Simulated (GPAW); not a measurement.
# SiC (Moissanite 3C) (F-43m) in GPAW: convergence with response cutoff (eV)

Aim: find how far response cutoff (eV) must go before the results for SiC (Moissanite 3C) settle, at LDA. This setting moves, with any that are tied to it; all else stays.

Everything below comes from runs of GPAW 26.7.0. Logs are shortened: lines on timing, memory, paths and dates and some standing lists are left out, and cuts for length are marked. The log counts tension as positive stress, the text compression.

### 1 The structure

It takes space group F-43m (No. 216, cubic). Conventional cell: a = 4.358 Å, b = 4.358 Å, c = 4.358 Å, α = 90.00°, β = 90.00°, γ = 90.00°. Around Si (site symmetry -43m) lie 4 C at 1.89 Å. Around C (site symmetry -43m) lie 4 Si at 1.89 Å.

### 2 With response cutoff (eV) 10

run.py reads:

```python
import numpy as np
from ase import Atoms
from ase.dft.bandgap import bandgap
from ase.io import write
from gpaw import GPAW, PW
from gpaw.response.df import DielectricFunction

atoms = Atoms(['Si', 'C'],
              cell=[[0.0, 2.179, 2.179],
                    [2.179, 0.0, 2.179],
                    [2.179, 2.179, 0.0]],
              scaled_positions=[[0.0, 0.0, 0.0],
                                [0.75, 0.75, 0.75]],
              pbc=True)

calc = GPAW(mode=PW(650),
            xc='LDA',
            kpts={'size': (8, 8, 8), 'gamma': True},
            occupations={'name': 'fermi-dirac', 'width': 0.001},
            nbands=11,
            convergence={'density': 1e-06},
            maxiter=150,
            txt='gpaw.txt')
atoms.calc = calc
energy = atoms.get_potential_energy()
calc.write('gs.gpw')
write('result.traj', atoms)
print(f'Energy: {energy:.6f} eV')
print('Fermi level:', round(calc.get_fermi_level(), 4), 'eV')
print(f'Gap: {bandgap(calc)[0]:.4f} eV, direct: {bandgap(calc, direct=True)[0]:.4f} eV')

for size in [(16, 16, 16)]:
    name = 'x'.join(str(n) for n in size)
    dense = calc.fixed_density(kpts={'size': size, 'gamma': True},
                               nbands=34, convergence={'bands': 28},
                               update_fermi_level=True, txt=f'dense-{name}.txt')
    dense.write(f'{name}.gpw', mode='all')
    df = DielectricFunction(f'{name}.gpw', frequencies=np.array([0.0]), hilbert=False, eta=0.001,
                            ecut=10, nbands=28, intraband=False, txt=f'df-{name}.txt')
    for xc in ['RPA']:
        for direction in ['x', 'y', 'z', [0, 1, 1], [1, 0, 1], [1, 1, 0]]:
            e0, e = df.get_macroscopic_dielectric_constant(xc=xc, direction=direction)
            print(f'{name} {xc} {direction}: {e0:.4f} without, {e:.4f} with local fields')
```

Potentials or basis: the program's PAW data sets (release 1.2.1) made for this functional, pw.

Started as:

```
> OMP_NUM_THREADS=1 python run.py
```

gpaw.txt:

```text
__  _  _
 | _ |_)|_||  |
 |__||  | ||/\| - 26.7.0

Input parameters:
  mode=PW(ecut=650.0),
  convergence={'density': 1e-06},
  kpts=MonkhorstPack(size=(8, 8, 8), gamma=True),
  maxiter=150,
  nbands=11,
  occupations=Occupations(name='fermi-dirac', width=0.001),
  xc=XC(name='LDA')

Diagonalizing LCAO Hamiltonian
Converting LCAO to pw mode

                 C

       Si

Atoms  # Å, Bohr magnetons
|   | symbol |        x |        y |        z |    initial magnetic moments |
|---|--------|----------|----------|----------|-----------------------------|
| 0 |     Si | 0.000000 | 0.000000 | 0.000000 | ( 0.0000,  0.0000,  0.0000) |
| 1 |      C | 3.268500 | 3.268500 | 3.268500 | ( 0.0000,  0.0000,  0.0000) |

Unit cell  # Å
| periodic |        x |        y |        z |  lengths |    angles |
|----------|----------|----------|----------|----------|-----------|
|      yes | 0.000000 | 2.179000 | 2.179000 | 3.081571 | 60.000000 |
|      yes | 2.179000 | 0.000000 | 2.179000 | 3.081571 | 60.000000 |
|      yes | 2.179000 | 2.179000 | 0.000000 | 3.081571 | 60.000000 |

Number of symmetries: 24
Symmetry operations  # r_c * U_cc + t_c -> r_c
|    | kind |            matrix            |
|----|------|------------------------------|
|  0 |  E   |  1, 0, 0,  0, 1, 0,  0, 0, 1 |
|  1 |  σ   |  1, 0, 0,  0, 0, 1,  0, 1, 0 |
|  2 |  σ   |  1, 0,-1,  0, 1,-1,  0, 0,-1 |
|  3 |  C3  |  1, 0,-1,  0, 0,-1,  0, 1,-1 |
|  4 |  C3  |  1,-1, 0,  0,-1, 1,  0,-1, 0 |
|  5 |  σ   |  1,-1, 0,  0,-1, 0,  0,-1, 1 |
|  6 |  σ   |  0, 1, 0,  1, 0, 0,  0, 0, 1 |
|  7 |  C3  |  0, 1, 0,  0, 0, 1,  1, 0, 0 |
|  8 |  C2  |  0, 1,-1,  1, 0,-1,  0, 0,-1 |
|  9 |  S4  |  0, 1,-1,  0, 0,-1,  1, 0,-1 |
| 10 |  C3  |  0, 0, 1,  1, 0, 0,  0, 1, 0 |
| 11 |  σ   |  0, 0, 1,  0, 1, 0,  1, 0, 0 |
| 12 |  S4  |  0, 0,-1,  1, 0,-1,  0, 1,-1 |
| 13 |  C3  |  0, 0,-1,  0, 1,-1,  1, 0,-1 |
| 14 |  S4  |  0,-1, 1,  1,-1, 0,  0,-1, 0 |
| 15 |  C2  |  0,-1, 1,  0,-1, 0,  1,-1, 0 |
| 16 |  C3  |  0,-1, 0,  1,-1, 0,  0,-1, 1 |
| 17 |  S4  |  0,-1, 0,  0,-1, 1,  1,-1, 0 |
| 18 |  S4  | -1, 1, 0, -1, 0, 1, -1, 0, 0 |
| 19 |  C3  | -1, 1, 0, -1, 0, 0, -1, 0, 1 |
| 20 |  C3  | -1, 0, 1, -1, 1, 0, -1, 0, 0 |
| 21 |  S4  | -1, 0, 1, -1, 0, 0, -1, 1, 0 |
| 22 |  σ   | -1, 0, 0, -1, 1, 0, -1, 0, 1 |
| 23 |  C2  | -1, 0, 0, -1, 0, 1, -1, 1, 0 |

BZ-sampling:
  Number of BZ points: 512
  Number of IBZ points: 29

  Monkhorst-Pack size: [8, 8, 8]
  Monkhorst-Pack shift: [0.0625, 0.0625, 0.0625]

K-points  # in reciprocal-cell coordinates
|     |                                coordinates |     weight |
|-----|--------------------------------------------|------------|
|   0 | (  0.00000000,   0.00000000,   0.00000000) | 0.00195312 |
|   1 | (  0.12500000,   0.12500000,   0.00000000) | 0.01171875 |
|   2 | (  0.12500000,   0.12500000,   0.12500000) | 0.01562500 |
|   3 | (  0.25000000,   0.12500000,   0.12500000) | 0.02343750 |
|   4 | (  0.25000000,   0.25000000,   0.00000000) | 0.01171875 |
|   5 | (  0.25000000,   0.25000000,   0.12500000) | 0.04687500 |
|   6 | (  0.25000000,   0.25000000,   0.25000000) | 0.01562500 |
|   7 | (  0.37500000,   0.25000000,  -0.37500000) | 0.04687500 |
|   8 | (  0.37500000,   0.25000000,   0.12500000) | 0.04687500 |
|   9 | (  0.37500000,   0.25000000,   0.25000000) | 0.04687500 |
| ... |                                            |            |
|  28 | (  0.50000000,   0.50000000,   0.50000000) | 0.00781250 |

Plane wave coefficients: 791
Cutoff: 650.0 eV

Spin-components: 1 (collinear spins)
Bands:           11
Projectors:      10
Spin-degeneracy: 2
Datatype:        complex128

Density:
  Valence electrons: 8.0
  Components: 1
  Grid points: [20 20 20]
  Charge: 0.0  # |e|

Potential:
  Grid points: [20 20 20]

species:
  Si:
    name:    Silicon
    Z:       14.0
    valence: 4
    core:    10
    charge:  0.0  # [|e|]
    compensation charges:
      type: gauss
      rc: 0.33  # [Å]
      lmax: 2
    cutoffs:
      filter: 1.86  # [Å]
      core: 2.06  # [Å]
    projectors
    | kind |    occ | energy [eV] | rcut [Å] |
    |------|--------|-------------|----------|
    |   3s |  2.000 |     -10.878 |    1.058 |
    |   3p |  2.000 |      -4.162 |    1.058 |
    |    s |        |      16.334 |    1.058 |
    |    p |        |      23.049 |    1.058 |
    |    d |        |       0.000 |    1.058 |

    Using partial waves for Si as LCAO basis

  C:
    name:    Carbon
    Z:       6.0
    valence: 4
    core:    2
    charge:  0.0  # [|e|]
    compensation charges:
      type: gauss
      rc: 0.20  # [Å]
      lmax: 2
    cutoffs:
      filter: 1.14  # [Å]
      core: 1.14  # [Å]
    projectors
    | kind |    occ | energy [eV] | rcut [Å] |
    |------|--------|-------------|----------|
    |   2s |  2.000 |     -13.639 |    0.635 |
    |   2p |  2.000 |      -5.414 |    0.635 |
    |    s |        |      13.573 |    0.635 |
    |    p |        |      21.797 |    0.635 |
    |    d |        |       0.000 |    0.635 |

    Using partial waves for C as LCAO basis

Reference energy: -8877.515721  # eV

eigensolver:
  PPCG
  Converge bands: occupied
  niter=2

density mixing:
  MSR1-Mixer
  Pratt-step length: 0.05
  Maximum mixing coefficient: 0.75
  Old densities: 10
  SVD Regularization: 0.005
  Good broyden scale: 1.0
  Trust region scale: 1.0
  Backstep threshold: 4.0
  History deletion threshold: 6.0
  Fourier metric: weight=20.0, sigma=0.015

occupation numbers:
  Fermi-Dirac:
    width: 0.0010  # eV

poisson solver:
  ecut: 5200.0  # eV

xc functional:
  name: None

convergence criteria:
- Maximum integral of absolute [dens]ity change: 1e-06 electrons / valence electron
- Maximum [total energy] change in last 3 cyles: 0.0005 eV / valence electron
- Maximum integral of absolute [eigenst]ate change: 4e-08 eV^2 / valence electron
maximum number of iterations: 150

SCF iterations
|iter     | |      energy | eigst |  dens |
|---------|-|-------------|-------|-------|
|iter:   1| |  -18.363808 | -0.14 |       |
|iter:   2| |  -17.961592 | -2.40 | -0.56 |
|iter:   3| |  -16.597002 | -0.96 | -0.60 |
|iter:   4| |  -16.590233 | -2.98 | -1.33 |
|iter:   5| |  -16.590851 | -3.65 | -1.71 |
|iter:   6| |  -16.590906c| -5.53 | -2.63 |
|iter:   7| |  -16.590909c| -6.95 | -3.40 |
|iter:   8| |  -16.590909c| -8.00c| -4.19 |
|iter:   9| |  -16.590909c| -9.09c| -5.52 |
|iter:  10| |  -16.590909c|-10.12c| -6.06c|

Converged in 10 steps
Energy contributions relative to reference atoms: (reference = -8877.515721)

Energy contributions:
  Kinetic:          16.453733
  Coulomb:         -13.860437
  Zero:             -0.015689
  External:          0.000000
  Xc:              -19.168516
  Entropy:          -0.000000
  Spinorbit:         0.000000
  ----------------------------
  Free energy:     -16.590909
  Extrapolated:    -16.590909

dipole moment: (-8.059826, -8.059826, -8.059826)  # |e|*Ang

Fermi level: 9.193
Eigenvalues  # (at kpt = [0.000, 0.000, 0.000])
| band index |      eig [eV] | occ [0-2] |
|------------|---------------|-----------|
|          0 |        -7.313 |     2.000 |
|          1 |         8.015 |     2.000 |
|          2 |         8.015 |     2.000 |
|          3 |         8.015 |     2.000 |
|          4 |        14.351 |     0.000 |
|          5 |        15.218 |     0.000 |
|          6 |        15.218 |     0.000 |
|          7 |        15.218 |     0.000 |
|          8 |        22.501 |     0.000 |
|          9 |        22.501 |     0.000 |
|         10 |        24.184 |     0.000 |

Gap: 1.312 eV
Transition (v -> c):
  (s=0, k=0, n=3, [0.00, 0.00, 0.00]) -> (s=0, k=24, n=4, [0.50, 0.50, 0.00])
Direct/indirect transitions are different
Direct gap: 4.507 eV
Transition at: (s=0, k=24, n=3, [0.50, 0.50, 0.00])
# Writing to gs.gpw (mode='')
```

stdout:

```text
Energy: -16.590909 eV
Fermi level: 9.1927 eV
Gap: 1.3118 eV, direct: 4.5075 eV
16x16x16 RPA x: 7.2095 without, 7.2095 with local fields
16x16x16 RPA y: 7.2095 without, 7.2095 with local fields
16x16x16 RPA z: 7.2095 without, 7.2095 with local fields
16x16x16 RPA [0, 1, 1]: 7.2095 without, 7.2095 with local fields
16x16x16 RPA [1, 0, 1]: 7.2095 without, 7.2095 with local fields
16x16x16 RPA [1, 1, 0]: 7.2095 without, 7.2095 with local fields
```

Wall time 81 s (1 thread of Arm Neoverse V1, shared host); peak memory 0.32 GiB.

Results:

| Quantity | Value |
| --- | --- |
| Free energy | -16.5909 eV |
| Band gap on the k mesh | 1.31 eV, indirect (least direct gap 4.51 eV) |
| Electronic dielectric tensor (diagonal) | 7.21 |

### 3 With response cutoff (eV) 20

Changes to run.py since step 2:

```diff
@@ -38,3 +38,3 @@
     df = DielectricFunction(f'{name}.gpw', frequencies=np.array([0.0]), hilbert=False, eta=0.001,
-                            ecut=10, nbands=28, intraband=False, txt=f'df-{name}.txt')
+                            ecut=20, nbands=28, intraband=False, txt=f'df-{name}.txt')
     for xc in ['RPA']:
```

Potentials or basis: the program's PAW data sets (release 1.2.1) made for this functional, pw.

Started as:

```
> OMP_NUM_THREADS=1 python run.py
```

Run time: 82 s. Hardware: 1 thread of Arm Neoverse V1, shared host; peak memory 0.32 GiB.

What came out:

```yaml
Free_energy: -16.5909 eV
Band_gap_on_the_k_mesh: 1.31 eV, indirect (least direct gap 4.51 eV)
Electronic_dielectric_tensor_diagonal: 7.21
```

### 4 With response cutoff (eV) 30

Changes to run.py since step 3:

```diff
@@ -38,3 +38,3 @@
     df = DielectricFunction(f'{name}.gpw', frequencies=np.array([0.0]), hilbert=False, eta=0.001,
-                            ecut=20, nbands=28, intraband=False, txt=f'df-{name}.txt')
+                            ecut=30, nbands=28, intraband=False, txt=f'df-{name}.txt')
     for xc in ['RPA']:
```

Started as:

```
> OMP_NUM_THREADS=1 python run.py
```

Wall time 82 s (1 thread of Arm Neoverse V1, shared host); peak memory 0.32 GiB.

It converged, with:

| Property | Result |
| --- | --- |
| Free energy | -16.5909 eV |
| Band gap on the k mesh | 1.31 eV, indirect (least direct gap 4.51 eV) |
| Electronic dielectric tensor (diagonal) | 6.83 |

### 5 With response cutoff (eV) 50

Changes to run.py since step 4:

```diff
@@ -38,3 +38,3 @@
     df = DielectricFunction(f'{name}.gpw', frequencies=np.array([0.0]), hilbert=False, eta=0.001,
-                            ecut=30, nbands=28, intraband=False, txt=f'df-{name}.txt')
+                            ecut=50, nbands=28, intraband=False, txt=f'df-{name}.txt')
     for xc in ['RPA']:
```

Started as:

```
> OMP_NUM_THREADS=1 python run.py
```

Run time: 85 s. Hardware: 1 thread of Arm Neoverse V1, shared host; peak memory 0.32 GiB.

The run converged. Its results:

| Item | Value |
| --- | --- |
| Free energy | -16.5909 eV |
| Band gap on the k mesh | 1.31 eV, indirect (least direct gap 4.51 eV) |
| Electronic dielectric tensor (diagonal) | 6.82 |

### 6 With response cutoff (eV) 80

Changes to run.py since step 5:

```diff
@@ -38,3 +38,3 @@
     df = DielectricFunction(f'{name}.gpw', frequencies=np.array([0.0]), hilbert=False, eta=0.001,
-                            ecut=50, nbands=28, intraband=False, txt=f'df-{name}.txt')
+                            ecut=80, nbands=28, intraband=False, txt=f'df-{name}.txt')
     for xc in ['RPA']:
```

Potentials or basis: the program's PAW data sets (release 1.2.1) made for this functional, pw.

Started as:

```
> OMP_NUM_THREADS=1 python run.py
```

It took 85 s on 1 thread of Arm Neoverse V1, shared host; peak memory 0.32 GiB.

The run converged. Its results:

```
Free energy                             : -16.5909 eV
Band gap on the k mesh                  : 1.31 eV, indirect (least direct gap 4.51 eV)
Electronic dielectric tensor (diagonal) : 6.73
```

### 7 With response cutoff (eV) 120

Changes to run.py since step 6:

```diff
@@ -38,3 +38,3 @@
     df = DielectricFunction(f'{name}.gpw', frequencies=np.array([0.0]), hilbert=False, eta=0.001,
-                            ecut=80, nbands=28, intraband=False, txt=f'df-{name}.txt')
+                            ecut=120, nbands=28, intraband=False, txt=f'df-{name}.txt')
     for xc in ['RPA']:
```

Started as:

```
> OMP_NUM_THREADS=1 python run.py
```

Wall time 85 s (1 thread of Arm Neoverse V1, shared host); peak memory 0.32 GiB.

It converged, with:

- Free energy: -16.5909 eV
- Band gap on the k mesh: 1.31 eV, indirect (least direct gap 4.51 eV)
- Electronic dielectric tensor (diagonal): 6.61

### 8 With response cutoff (eV) 160

Changes to run.py since step 7:

```diff
@@ -38,3 +38,3 @@
     df = DielectricFunction(f'{name}.gpw', frequencies=np.array([0.0]), hilbert=False, eta=0.001,
-                            ecut=120, nbands=28, intraband=False, txt=f'df-{name}.txt')
+                            ecut=160, nbands=28, intraband=False, txt=f'df-{name}.txt')
     for xc in ['RPA']:
```

Started as:

```
> OMP_NUM_THREADS=1 python run.py
```

Run time: 85 s. Hardware: 1 thread of Arm Neoverse V1, shared host; peak memory 0.32 GiB.

Results (log left out):

| Quantity | Value |
| --- | --- |
| Free energy | -16.5909 eV |
| Band gap on the k mesh | 1.31 eV, indirect (least direct gap 4.51 eV) |
| Electronic dielectric tensor (diagonal) | 6.59 |

### 9 Result

```
response cutoff (eV)  dielectric constant  SCF cycles  CPU time (s)  peak memory (GiB)
                  10                7.210          10            81               0.32
                  20                7.210          10            82               0.32
                  30                6.834          10            82               0.32
                  50                6.824          10            85               0.32
                  80                6.730          10            85               0.32
                 120                6.606          10            85               0.32
                 160                6.593          10            85               0.32
```

Against the tightest run, the dielectric constant stays within 0.05 from 120 on. The tightest run that finished is the yardstick and may itself not be fully converged.

Caveats: the long-wavelength limit can be off by a per cent or two.
